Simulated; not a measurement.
Energy landscape near a HCl structure

Computed with DFT PBE, scalar-relativistic, plane waves, PAW.

Plane waves to 420 eV, a k mesh through Γ of 6×6×4 on the computed 4-atom cell and Gaussian smearing (0.02 eV); no spin polarisation.

Reference cell:

```
H Cl
1.0
     2.91250   -2.52650    0.00000
     2.91250    2.52650    0.00000
     0.00000    0.00000    5.37300
H Cl
2 2
Direct
  0.91900 0.08100 0.83000
  0.08100 0.91900 0.33000
  0.75000 0.25000 0.00000
  0.25000 0.75000 0.50000
```

Each variant moves atoms of this cell by the vectors given, if any (Å), and then applies a symmetric strain (tensor components, Cartesian axes). The reference cell isn't relaxed at this level. Energies are per atom at zero smearing, counted from the lowest variant. Pressure is positive in compression.

1. strain (xx yy zz yz xz xy, %) 5.32 4.07 5.37 2.00 1.23 0.40; moves: H1 (0.237, 0.120, 0.150); H2 (0.093, -0.226, -0.046); Cl3 (-0.197, -0.065, -0.048); Cl4 (-0.133, 0.170, -0.056)
2. strain (xx yy zz yz xz xy, %) 0.40 0.56 0.90 -1.00 0.00 0.00; moves: H1 (0.000, 0.035, 0.016); H2 (0.000, 0.127, 0.032); Cl3 (0.000, -0.070, 0.036); Cl4 (0.000, -0.091, -0.083)
3. strain (xx yy zz yz xz xy, %) -0.20 -1.16 0.82 0.00 0.00 -0.17; moves: H1 (0.151, 0.075, -0.197); H2 (-0.151, -0.075, -0.197); Cl3 (0.127, -0.052, 0.197); Cl4 (-0.127, 0.052, 0.197)
4. strain (xx yy zz yz xz xy, %) -2.32 -1.67 -3.50 -0.37 0.37 -0.34; moves: H1 (0.038, 0.023, -0.056); H2 (-0.026, 0.011, 0.007); Cl3 (-0.005, -0.072, 0.009); Cl4 (-0.007, 0.038, 0.040)
5. strain (xx yy zz yz xz xy, %) -6.27 -2.56 4.59 2.30 -3.09 2.55; moves: H1 (-0.005, -0.012, 0.015); H2 (0.006, 0.012, 0.018); Cl3 (-0.016, 0.027, -0.025); Cl4 (0.015, -0.027, -0.009)
6. strain (xx yy zz yz xz xy, %) 5.29 -2.14 8.43 0.00 0.00 2.10; moves: H1 (0.060, -0.052, 0.065); H2 (-0.060, 0.052, 0.065); Cl3 (-0.068, 0.025, -0.065); Cl4 (0.068, -0.025, -0.065)
7. strain (xx yy zz yz xz xy, %) 0.29 -1.49 -0.27 -0.74 0.56 0.41; moves: H1 (-0.114, -0.089, -0.044); H2 (-0.087, 0.146, -0.103); Cl3 (0.135, -0.062, -0.201); Cl4 (0.066, 0.006, 0.348)
8. strain (xx yy zz yz xz xy, %) -3.42 -2.31 -1.53 0.00 0.00 0.00; moves: H1 (0.000, -0.049, -0.053); H2 (0.000, 0.049, -0.053); Cl3 (0.000, 0.110, 0.053); Cl4 (0.000, -0.110, 0.053)

| variant | ΔE (meV/atom) | P (GPa) | largest force (eV/Å) | gap on mesh (eV) | space group |
| --- | --- | --- | --- | --- | --- |
| 1 | 412.6 | 13.27 | 12.40 | 6.15 | P1 |
| 2 | 42.9 | 2.74 | 4.05 | 5.48 | Cm |
| 3 | 137.5 | -5.55 | 2.66 | 4.54 | P2_1 |
| 4 | 61.6 | 7.47 | 3.98 | 6.13 | P1 |
| 5 | 10.9 | 3.22 | 1.96 | 5.55 | P1 |
| 6 | 0.0 | 2.71 | 1.66 | 5.72 | P2_1 |
| 7 | 361.0 | 1.59 | 6.15 | 3.52 | P1 |
| 8 | 47.1 | -3.27 | 2.09 | 4.96 | Cmc2_1 |

Each cell of HCl holds molecules, and where no dispersion correction was added their binding is poorly described.

Cost: 8 timed runs behind this (PBE single point; inputs of 4 atoms) needed 3.3 to 8.9 s of wall time each (median 6.6 s), on one thread (processor not recorded). The program was a development build.
